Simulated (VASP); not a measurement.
Input of a VASP 6.6.1 run:

The input run.py:

```python
from ase.calculators.vasp import Vasp
from ase.io import read

atoms = read('TiO.xyz')
calc = Vasp(
    directory='calc',
    xc='rpbe',
    pp='PBE',
    setups='recommended',
    pp_version='54',
    prec='Accurate',
    encut=520,
    ediff=1e-06,
    ismear=0,
    sigma=0.1,
    lreal=False,
    lasph=True,
    nelm=80,
    algo='Normal',
    isif=2,
    lwave=False,
    lcharg=False,
    ibrion=2,
    nsw=60,
    ediffg=-0.01,
    kpts=[6, 6, 9],
    gamma=True,
)
atoms.calc = calc

print('energy (eV):', atoms.get_potential_energy())
print('free energy (eV):', atoms.get_potential_energy(force_consistent=True))
print('forces (eV/A):')
print(atoms.get_forces())
print('stress (eV/A^3, Voigt):', atoms.get_stress())
print('Fermi level (eV):', calc.get_fermi_level())
print('cell (A, degrees):', atoms.cell.cellpar())
print('volume (A^3):', atoms.get_volume())
print('scaled positions:')
print(atoms.get_scaled_positions())
```

Contents of TiO.xyz:

```xyz
6
Lattice="4.9890877720 0.0000000000 0.0000000000 -2.4945438860 4.3206767523 0.0000000000 0.0000000000 0.0000000000 2.8733134400" Properties=species:S:1:pos:R:3 pbc="T T T"
Ti    -0.0492946817      0.0452331649      0.0868458987
Ti    -0.0710670608      2.8341435950      1.4209971618
Ti     2.3370408796      1.3207747144      1.4142707350
O     -0.9892138725      1.5083525749      0.0258253412
O      1.8170432284      0.0342413633     -0.0294457161
O      1.6043309767      2.6048496004     -0.0517828548
```

Potentials or basis: VASP PAW PBE potentials, release 54 (Ti_sv, O).

Launch:

```sh
$ python run.py
```

(1) Predict the band gap on the k mesh.

(2) What does it give for the energy gained by relaxing?

## Answers

(1) none (metal or under the smearing width).

(2) 162.8 meV/atom.

Caveat: the PAW data sets were made with another functional, which shifts forces and pressure a little; semilocal functionals often make such compounds metallic where correlation or magnetic order opens a gap, which also shifts bond lengths.

The RPBE relaxation behind this (6 atoms in its input) took 19 min of wall time on one MPI rank of Intel Xeon 6975P-C (Granite Rapids). The host was shared with other jobs.
